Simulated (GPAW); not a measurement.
Set up this calculation in GPAW 26.7.0, as an ASE script.

| Property | Result |
| --- | --- |
| Task | single point |
| Functional | PBEsol |
| Potentials or basis | PAW data sets generated in the run's folder for this functional |
| Cutoff | 600 eV |
| Basis | pw |
| k mesh | 8 × 8 × 4 |
| Occupations | fermi-dirac, width 0.05 eV |
| Spin | no spin polarisation |
| Maxiter | 150 |

Crystal: SnSeS.

```
Sn Se S
1.0
     3.76020    0.00000    0.00000
    -1.88010    3.25643    0.00000
     0.00000    0.00000    6.36403
Sn Se S
1 1 1
Direct
  0.32492 0.64884 0.00500
  0.00258 0.00641 0.75804
  0.65970 0.32784 0.23482
```

The cell comes from a database or a generator and needn't be the stable form of this composition.

The cell isn't the ideal one: atoms moved at random, drawn with an rms of 0.05 Å.

One way to write it, as run:

run.py

```python
from ase import Atoms
from ase.dft.bandgap import bandgap
from ase.io import write
from ase.units import GPa
from gpaw import GPAW, PW, setup_paths

setup_paths.insert(0, '.')

atoms = Atoms(['Sn', 'Se', 'S'],
              cell=[[3.76020271, 0.0, 0.0],
                    [-1.880101355, 3.2564310702, 0.0],
                    [0.0, 0.0, 6.36402501]],
              scaled_positions=[[0.324922, 0.648838, 0.004995],
                                [0.002577, 0.006415, 0.758038],
                                [0.659695, 0.32784, 0.234817]],
              pbc=True)

calc = GPAW(mode=PW(600),
            xc='PBEsol',
            kpts={'size': (8, 8, 4), 'gamma': True},
            occupations={'name': 'fermi-dirac', 'width': 0.05},
            nbands=24,
            convergence={'density': 1e-05, 'energy': 1e-05},
            maxiter=150,
            txt='gpaw.txt')
atoms.calc = calc
energy = atoms.get_potential_energy()
forces = atoms.get_forces()
stress = atoms.get_stress()
calc.write('gs.gpw')
write('result.traj', atoms)
print(f'Energy: {energy:.6f} eV')
print('Forces (eV/A):')
print(forces.round(4))
print('Stress (GPa):', (stress / GPa).round(3))
print('Fermi level:', round(calc.get_fermi_level(), 4), 'eV')
print(f'Gap: {bandgap(calc)[0]:.4f} eV, direct: {bandgap(calc, direct=True)[0]:.4f} eV')
```

Potentials or basis: PAW data sets generated in the run's folder for this functional, pw.

The run is started by

```bash
$ gpaw-setup -f PBEsol S Se Sn
$ OMP_NUM_THREADS=1 python run.py
```

Results of the run:

```
Pressure               : -0.8 GPa
Largest force          : 0.492 eV/Å
Band gap on the k mesh : 0.88 eV, indirect (least direct gap 1.30 eV)
```

Caveat: spin-orbit coupling is left out, which moves the levels of the heavy elements.

Wall time 2.9 min on 1 thread of Arm Neoverse V1 (shared host), peak memory 0.37 GiB.
